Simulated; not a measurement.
# NbP2: computed properties

Theory: DFT PBE, scalar-relativistic, plane waves, PAW.

Plane waves to 420 eV, a k mesh through Γ of 12×12×6 on the computed 6-atom cell and Gaussian smearing (0.10 eV); no spin polarisation.

The structure is relaxed at this level of theory with its symmetry kept. Whether it is the stable form of this composition wasn't checked.

```
Nb P
1.0
     4.44542   -1.64168    0.00625
     4.44542    1.64168    0.00625
    -3.67410    0.00000    6.61512
Nb P
2 4
Direct
  0.84041 0.84041 0.79964
  0.15959 0.15959 0.20036
  0.59688 0.59688 0.89980
  0.40312 0.40312 0.10020
  0.13391 0.13391 0.52597
  0.86609 0.86609 0.47403
```

| Quantity | Value |
| --- | --- |
| Space group | C2/m (No. 12) |
| Volume per atom | 108.7 bohr³ |
| Formation energy from the elements' standard states (uncorrected) | -0.729 eV/atom |
| Kohn–Sham band gap | none (metal) |
| Density of states at the Fermi level | 0.15 states/eV per cell (so small that it hangs on the mesh: a semimetal, or crossings between mesh points) |
| Löwdin character within 0.5 eV of the Fermi level | Nb 4d 59 %, P 3p 35 % |
| Bulk modulus | 151 GPa |
| Its pressure derivative | 4.1 |
| Bader charges (e) | Nb (2 in the cell) 1.34, P (2 in the cell) -0.83, P (2 in the cell) -0.51 |

2 further runs of this set didn't finish or converge.

Cost: 9 of the runs behind this needed 4.8 s to 4.9 min of wall time each (median 3.3 min), on one thread of various AMD EPYC and Intel Xeon processors (where recorded). Of these: PBE single point, 1.8 min; PBE cell relaxation, 3.3 min; PBE fixed-volume relaxation (5 runs), 3.3 to 4.9 min each. The times give a sense of scale, and aren't a controlled comparison. Some hosts were shared with other jobs. The program was a development build.
